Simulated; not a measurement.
**Notes on CsBa2Nb3O10**

```yaml
crystal:
  lattice:
    - [4.01232, 0.00000, 0.00000]
    - [0.00000, 4.01232, 0.00000]
    - [0.00000, 0.00000, 15.71913]
  atoms:
    - { symbol: Cs, position: [0.50000, 0.50000, 0.50000] }
    - { symbol: O, position: [0.00000, 0.00000, 0.40200] }
    - { symbol: O, position: [0.00000, 0.00000, 0.59800] }
    - { symbol: O, position: [0.00000, 0.50000, 0.26800] }
    - { symbol: O, position: [0.50000, 0.00000, 0.26800] }
    - { symbol: O, position: [0.00000, 0.50000, 0.73200] }
    - { symbol: O, position: [0.50000, 0.00000, 0.73200] }
    - { symbol: Ba, position: [0.50000, 0.50000, 0.14370] }
    - { symbol: Ba, position: [0.50000, 0.50000, 0.85630] }
    - { symbol: Nb, position: [0.00000, 0.00000, 0.29080] }
    - { symbol: Nb, position: [0.00000, 0.00000, 0.70920] }
    - { symbol: O, position: [0.00000, 0.00000, 0.12200] }
    - { symbol: O, position: [0.00000, 0.00000, 0.87800] }
    - { symbol: O, position: [0.00000, 0.50000, 0.00000] }
    - { symbol: O, position: [0.50000, 0.00000, 0.00000] }
    - { symbol: Nb, position: [0.00000, 0.00000, 0.00000] }
```

The numbers come from plane-wave PAW DFT: r2SCAN, no spin polarisation, 500 eV, 6×6×2 Γ-centred k points, methfessel-paxton occupations (width 0.07 eV). Nothing was relaxed.

Forces: The largest is on O12 (and as large on other atoms): 1.24 eV/Å, components (0.00, 0.00, 1.24). It makes 180° with the line to a nearest neighbour, Nb16 at 1.92 Å, pointing away from it.
Formation energy: -3.05 eV an atom against the elements' usual phases (free molecules for gases, crystals otherwise, with no correction for O₂ or N₂), so it is bound against them; other compounds may still compete. Relaxing would lower it.
Band edges: Within 0.7 eV of the edges, the states project mainly on O p (96 %) below the gap and on Nb d (92 %) above it.
Electronic structure: The gap is 2.05 eV, indirect (the least direct gap found is 2.50 eV). A semilocal functional usually gives too small a gap.

Origin: a database entry at a rescaled volume.

Cost: the run behind this (16 atoms in its input) took 60 s of wall time on one thread (processor not recorded). The program was a development build.
